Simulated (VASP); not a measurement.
# Cu10N in VASP: a series of runs

Runs on Cu10N. Level: rev-vdW-DF2. Tasks: relaxation of the atoms, single point.

All numbers are computed with VASP 6.6.1; they aren't measurements. Logs are shortened: lines on timing, memory, paths and dates and some standing lists are left out, and cuts for length are marked.

## Step 1: The structure

The cell holds a slab with vacuum, 11 atoms: a = 3.607 Å, b = 3.607 Å, c = 26.214 Å, α = 90.00°, β = 90.00°, γ = 90.00°.

## Step 2: Relaxation of the atoms, rev-vdW-DF2

Contents of INCAR:

```
SYSTEM = Cu10N
PREC = Normal ; ENCUT = 450
EDIFF = 1E-6 ; ISMEAR = 1
SIGMA = 0.1 ; LREAL = Auto
LASPH = .True. ; NELM = 80
ALGO = Normal ; ISIF = 2
LWAVE = .False. ; LCHARG = .False.
LDIPOL = .True. ; IDIPOL = 3
DIPOL = 0.5 0.5 0.480 ; GGA = MK
LUSE_VDW = .True. ; AGGAC = 0.0
PARAM1 = 0.1234 ; PARAM2 = 0.711357
ZAB_VDW = -1.8867 ; IBRION = 2
NSW = 90 ; EDIFFG = -0.03
KPAR = 4
```

Contents of KPOINTS:

```
Automatic mesh
0
Gamma
  8 8 1
  0 0 0
```

Contents of POSCAR:

```
Cu10N
1.0
    3.6070720000      0.0000000000      0.0000000000
    0.0000000000      3.6070720000      0.0000000000
    0.0000000000      0.0000000000     26.2141440000
Cu N
10 1
Selective dynamics
Direct
    0.0000000000      0.5000000000      0.3242524300  F F F
    0.5000000000      0.0000000000      0.3242524300  F F F
    0.5000000000      0.5000000000      0.3930525400  F F F
    0.0000000000      0.0000000000      0.3930525400  F F F
    0.0000000000      0.5000000000      0.4618526500  T T T
    0.5000000000      0.0000000000      0.4618526500  T T T
    0.5000000000      0.5000000000      0.5306527700  T T T
    0.0000000000      0.0000000000      0.5306527700  T T T
    0.0000000000      0.5000000000      0.5994528800  T T T
    0.5000000000      0.0000000000      0.5994528800  T T T
    0.7500000000      0.2500000000      0.6597256800  T T T
```

Potentials or basis: VASP PAW PBE potentials, release 64 (Cu, N).

Started as:

```console
cat potpaw_PBE.64/Cu/POTCAR potpaw_PBE.64/N/POTCAR > POTCAR
mpirun -np 4 vasp_std > vasp.out
```

OUTCAR:

```text
SYSTEM = Cu10N
   PREC = Normal
   ENCUT = 450
   EDIFF = 1E-6
   ISMEAR = 1
   LREAL = Auto
   LASPH = .True.
   NELM = 80
   ISIF = 2
   GGA = MK
   IBRION = 2
   NSW = 90
   EDIFFG = -0.03

 ion  position               nearest neighbor table
   1  0.000  0.500  0.324-   3 2.55   4 2.55   4 2.55   3 2.55   2 2.55   2 2.55   2 2.55   2 2.55

   2  0.500  0.000  0.324-   3 2.55   4 2.55   3 2.55   4 2.55   1 2.55   1 2.55   1 2.55   1 2.55

   3  0.500  0.500  0.393-   1 2.55   2 2.55   5 2.55   6 2.55   2 2.55   6 2.55   1 2.55   5 2.55
                             4 2.55   4 2.55   4 2.55   4 2.55
   4  0.000  0.000  0.393-   1 2.55   2 2.55   5 2.55   6 2.55   1 2.55   5 2.55   2 2.55   6 2.55
                             3 2.55   3 2.55   3 2.55   3 2.55
   5  0.000  0.500  0.462-   3 2.55   4 2.55   4 2.55   3 2.55   6 2.55   6 2.55   6 2.55   6 2.55
                             7 2.55   8 2.55   7 2.55   8 2.55
   6  0.500  0.000  0.462-   3 2.55   4 2.55   3 2.55   4 2.55   5 2.55   5 2.55   5 2.55   5 2.55
                             7 2.55   8 2.55   8 2.55   7 2.55
   7  0.500  0.500  0.531-   9 2.55  10 2.55  10 2.55   9 2.55   8 2.55   8 2.55   8 2.55   8 2.55
                             5 2.55   6 2.55   6 2.55   5 2.55
   8  0.000  0.000  0.531-   9 2.55  10 2.55   9 2.55  10 2.55   7 2.55   7 2.55   7 2.55   7 2.55
                             6 2.55   5 2.55   6 2.55   5 2.55
   9  0.000  0.500  0.599-  11 2.03   8 2.55   7 2.55   8 2.55   7 2.55  10 2.55  10 2.55  10 2.55
                            10 2.55
  10  0.500  0.000  0.599-  11 2.03   8 2.55   7 2.55   7 2.55   8 2.55   9 2.55   9 2.55   9 2.55
                             9 2.55
  11  0.750  0.250  0.660-   9 2.03  10 2.03

  LATTYP: Found a simple tetragonal cell.
 ALAT       =     3.6070720000
 C/A-ratio  =     7.2674302038

  Lattice vectors:

 A1 = (   3.6070720000,   0.0000000000,   0.0000000000)
 A2 = (   0.0000000000,   3.6070720000,   0.0000000000)
 A3 = (   0.0000000000,   0.0000000000,  26.2141440000)

Analysis of symmetry for initial positions (statically):
=====================================================================
 Subroutine PRICEL returns:
 Original cell was already a primitive cell.

 Routine SETGRP: Setting up the symmetry group for a
 simple tetragonal supercell.

 Subroutine GETGRP returns: Found  4 space group operations
 (whereof  2 operations were pure point group operations)
 out of a pool of 16 trial point group operations.

The static configuration has the point symmetry C_1h.
 The point group associated with its full space group is C_2v.

Analysis of symmetry for dynamics (positions and initial velocities):
=====================================================================
 Subroutine PRICEL returns:
 Original cell was already a primitive cell.

 Routine SETGRP: Setting up the symmetry group for a
 simple tetragonal supercell.

 Subroutine GETGRP returns: Found  4 space group operations
 (whereof  2 operations were pure point group operations)
 out of a pool of 16 trial point group operations.

The dynamic configuration has the point symmetry C_1h.
 The point group associated with its full space group is C_2v.

Analysis of constrained symmetry for selective dynamics:
=====================================================================
 Subroutine PRICEL returns:
 Original cell was already a primitive cell.

 Routine SETGRP: Setting up the symmetry group for a
 simple tetragonal supercell.

 Subroutine GETGRP returns: Found  4 space group operations
 (whereof  2 operations were pure point group operations)
 out of a pool of 16 trial point group operations.

The constrained configuration has the point symmetry C_1h.
 The point group associated with its full space group is C_2v.

 Subroutine INISYM returns: Found  4 space group operations
 (whereof  2 operations are pure point group operations),
 and found     1 'primitive' translations

----------------------------------------------------------------------------------------

                                     Primitive cell

  volume of cell :     341.0714

  direct lattice vectors                    reciprocal lattice vectors
     3.607072000  0.000000000  0.000000000     0.277233169  0.000000000  0.000000000
[... 63 lines left out ...]
  0.250000  0.000000  0.000000      4.000000
  0.375000  0.000000  0.000000      4.000000
  0.500000  0.000000  0.000000      2.000000
  0.125000  0.125000  0.000000      2.000000
[... 13 lines left out ...]
  0.500000  0.375000  0.000000      4.000000
  0.500000  0.500000  0.000000      1.000000
   k-points           NKPTS =     21   k-points in BZ     NKDIM =     21   number of bands    NBANDS=     69
   number of dos      NEDOS =    301   number of ions     NIONS =     11
   total plane-waves  NPLWV =  56000
   dimension x,y,z NGX =    20 NGY =   20 NGZ =  140
   dimension x,y,z NGXF=    40 NGYF=   40 NGZF=  280
   ions per type =              10   1
   NGX,Y,Z   is equivalent  to a cutoff of   9.22,  9.22,  8.88 a.u.
   NGXF,Y,Z  is equivalent  to a cutoff of  18.44, 18.44, 17.76 a.u.
 SYSTEM =  Cu10N
   PREC   = normal    normal or accurate (medium, high low for compatibility)
   ISTART =      0    job   : 0-new  1-cont  2-samecut
   ICHARG =      2    charge: 1-file 2-atom 10-const
   ISPIN  =      1    spin polarized calculation?
   LNONCOLLINEAR =      F non collinear calculations
   LSORBIT =      F    spin-orbit coupling
   LASPH  =      T    aspherical Exc in radial PAW
   ENCUT  =  450.0 eV  33.07 Ry    5.75 a.u.   6.24  6.24 45.34*2*pi/ulx,y,z
   NELM   =     80;   NELMIN=  2; NELMDL= -5     # of ELM steps
   EDIFF  = 0.1E-05   stopping-criterion for ELM
   LREAL  =      T    real-space projection
   EDIFFG = -.3E-01   stopping-criterion for IOM
   NSW    =     90    number of steps for IOM
   IBRION =      2    ionic relax: 0-MD 1-quasi-New 2-CG
   NFREE  =      1    steps in history (QN), initial steepest desc. (CG)
   ISIF   =      2    stress and relaxation
   ISYM   =      2    0-nonsym 1-usesym 2-fastsym
   POTIM  = 0.5000    time-step for ionic-motion
   TEBEG  =    0.0;   TEEND  =   0.0 temperature during run
   PSTRESS=    0.0 pullay stress
   NELECT =     115.0000    total number of electrons
   NUPDOWN=      -1.0000    fix difference up-down
   EMIN   =  10.00;   EMAX   =-10.00  energy-range for DOS
   EFERMI =   0.00;   METHOD = LEGACY
   ISMEAR =     1;   SIGMA  =   0.10  broadening in eV -4-tet -1-fermi 0-gaus
   EFERMI_NEDOS =   21; number of points for ismear=-14 and -15
   IALGO  =     38    algorithm
   IMIX   =      4    mixing-type and parameters
     AMIX     =   0.40;   BMIX     =  1.00
     AMIX_MAG =   1.60;   BMIX_MAG =  1.00
  volume/ion in A,a.u.               =      31.01       209.24
  Fermi-wavevector in a.u.,A,eV,Ry     =   1.139442  2.153234 17.664836  1.298329
  Thomas-Fermi vector in A             =   2.276146
   LORBIT       =      0    0 simple, 1 ext, 2 COOP (PROOUT), +10 PAW based schemes
   GGA     = MK    functional components
   LHFCALC =     F    Hartree Fock is set to
   AEXX    =    0.0000 exact exchange contribution
   IVDW_NL    =     1    kernel type
   BPARAM     = 6.3000
   IVDW    =     0    specifies the selected vdW correction
   LEPSILON=     F    determine dielectric tensor
   LRPA    =     F    only Hartree local field effects (RPA)
 conjugate gradient relaxation of ions
 non-spin polarized calculation
 Methfessel and Paxton  Order N= 1 SIGMA  =   0.10
  energy-cutoff  :      450.00
  volume of cell :      341.07
 maximum number of plane-waves:      7427
   NGX = 13   NGY = 13   NGZ = 91

 dipolmoment           0.000000      0.000000     -0.139802 electrons x Angstroem

--------------------------------------- Ionic step        1  -------------------------------------------

 number of electron     115.0000119 magnetization

 Free energy of the ion-electron system (eV)
  ---------------------------------------------------
  ext. energy  EPLUGINS =         0.00000000
  ---------------------------------------------------
  free energy    TOTEN  =       -13.16998581 eV

  energy without entropy =      -13.16625895  energy(sigma->0) =      -13.16874353

------------------------ aborting loop because EDIFF is reached ----------------------------------------

  FORCE on cell =-STRESS in cart. coord.  units (eV):
  Direction    XX          YY          ZZ          XY          YZ          ZX
  --------------------------------------------------------------------------------------
  -------------------------------------------------------------------------------------
  Total       -4.4083869     -4.4083869     -6.3407014     -0.5925791     -0.0000000      0.0000000
  in kB      -20.7083255    -20.7083255    -29.7853411     -2.7836304     -0.0000000      0.0000000
  external PRESSURE =     -23.7339974 kB  Pullay stress =       0.0000000 kB
[... 124 lines left out ...]
  energy  without entropy=      -13.8020268267  energy(sigma->0) =      -13.80184535

Total vdW correction in eV:     20.9882732

 vacuum level on the upper side and lower side of the slab       (xc-potential included)        -0.269        -2.522

[... ionic steps 4 to 21 ...]

--------------------------------------- Ionic step       22  -------------------------------------------

 number of electron     115.0000028 magnetization

------------------------ aborting loop because EDIFF is reached ----------------------------------------
[... 89 lines left out ...]
--------------------------------------- Ionic step       24  -------------------------------------------

 number of electron     115.0000051 magnetization

 dipolmoment           0.000000      0.000000      0.165552 electrons x Angstroem

 Free energy of the ion-electron system (eV)
  ---------------------------------------------------
  ext. energy  EPLUGINS =         0.00000000
  ---------------------------------------------------
  free energy    TOTEN  =       -13.94166766 eV

  energy without entropy =      -13.94343211  energy(sigma->0) =      -13.94225581

 E-fermi :  -1.0261     XC(G=0):  -5.8165

 val. band max:       -1.0322941927   @ k =   0.3750   0.2500   0.0000
 cond. band min:      -1.0126477127   @ k =  -0.1250   0.3750   0.0000
 fundamental gap:      0.0196464800
 Fermi energy:        -1.0261108937

 k-point     1 :       0.0000    0.0000    0.0000
  band No.  band energies     occupation
      1     -14.9748      2.00000
      2      -9.9634      2.00000
      3      -8.6932      2.00000
      4      -7.0133      2.00000
      5      -6.0712      2.00000
      6      -6.0406      2.00000
[... 1501 lines left out ...]
     68       4.0417      0.00000
     69       4.2615      0.00000

------------------------ aborting loop because EDIFF is reached ----------------------------------------

 vacuum level on the upper side and lower side of the slab       (xc-potential included)         0.691        -1.547

  FORCE on cell =-STRESS in cart. coord.  units (eV):
  Direction    XX          YY          ZZ          XY          YZ          ZX
  --------------------------------------------------------------------------------------
  -------------------------------------------------------------------------------------
  Total       -1.7922488     -1.7922488     -1.2805740      1.5423865      0.0000000      0.0000000
  in kB       -8.4190595     -8.4190595     -6.0154757      7.2453355      0.0000000      0.0000000
  external PRESSURE =      -7.6178649 kB  Pullay stress =       0.0000000 kB
[... 30 lines left out ...]
  energy  without entropy=      -13.9434321130  energy(sigma->0) =      -13.94225581

Total vdW correction in eV:     20.9261109

 reached required accuracy - stopping structural energy minimisation

 vacuum level on the upper side and lower side of the slab         5.616         3.264
```

It took 60 min on 4 MPI ranks of Intel Xeon Platinum 8259CL at 2.50GHz (Skylake/Cascade Lake), shared host; peak memory 0.71 GiB.

What came out:

| Item | Value |
| --- | --- |
| Free energy | -13.9417 eV |
| Energy gained by relaxing | 70.2 meV/atom |
| Ionic steps | 24 |
| Band gap on the k mesh | none (metal or under the smearing width) |

Step by step:
```csv
step,energy change (eV),largest force (eV/Å),pressure (GPa)
1,0.0000,3.2921,-2.37
2,-0.6040,1.2801,-1.67
3,-0.6318,0.8908,-1.32
4,-0.6319,0.8267,-1.38
5,-0.7029,0.5101,-1.38
6,-0.7506,0.2563,-1.30
7,-0.7522,0.2594,-1.32
8,-0.7596,0.2047,-1.18
9,-0.7599,0.2508,-1.12
10,-0.7646,0.1769,-1.13
11,-0.7650,0.1767,-1.14
12,-0.7650,0.1767,-1.11
13,-0.7660,0.1767,-1.11
14,-0.7668,0.1776,-1.07
15,-0.7674,0.1770,-1.05
16,-0.7675,0.1767,-1.05
17,-0.7678,0.1768,-1.03
18,-0.7688,0.1772,-0.98
19,-0.7701,0.1764,-0.90
20,-0.7702,0.1761,-0.73
21,-0.7706,0.1771,-0.82
22,-0.7712,0.1763,-0.80
23,-0.7713,0.1763,-0.79
24,-0.7717,0.1791,-0.76
```

Final structure:
```
CELL_PARAMETERS angstrom
3.60707 0.00000 0.00000
0.00000 3.60707 0.00000
0.00000 0.00000 26.21414
ATOMIC_POSITIONS crystal
Cu 0.00000 0.50000 0.32425
Cu 0.50000 0.00000 0.32425
Cu 0.50000 0.50000 0.39305
Cu 0.00000 0.00000 0.39305
Cu 0.00023 0.50023 0.46166
Cu 0.49977 0.99977 0.46166
Cu 0.49898 0.50102 0.53044
Cu 0.00102 0.99898 0.53044
Cu 0.01289 0.51289 0.60024
Cu 0.48711 0.98711 0.60024
N 0.75000 0.25000 0.64451
```

Levels at points of the mesh, in eV from the Fermi level:
```csv
k point,band 55,band 56,band 57,band 58,band 59,band 60
"(0.00, 0.00, 0.00)",-1.18,-0.27,0.09,0.32,0.57,2.21
"(0.50, 0.00, 0.00)",-1.47,-1.21,-0.65,-0.15,0.32,0.70
"(0.50, 0.50, 0.00)",-0.64,-0.56,-0.49,-0.47,-0.32,-0.31
```

Caveat: the cutoff is under 1.25 times the usual one of these potentials, so pressure, stress and relaxed cells hold a basis-set (Pulay) error; the PAW data sets were made with another functional, which shifts forces and pressure a little; the run has no spin polarisation.

(Part 1 of 2 ends here.)
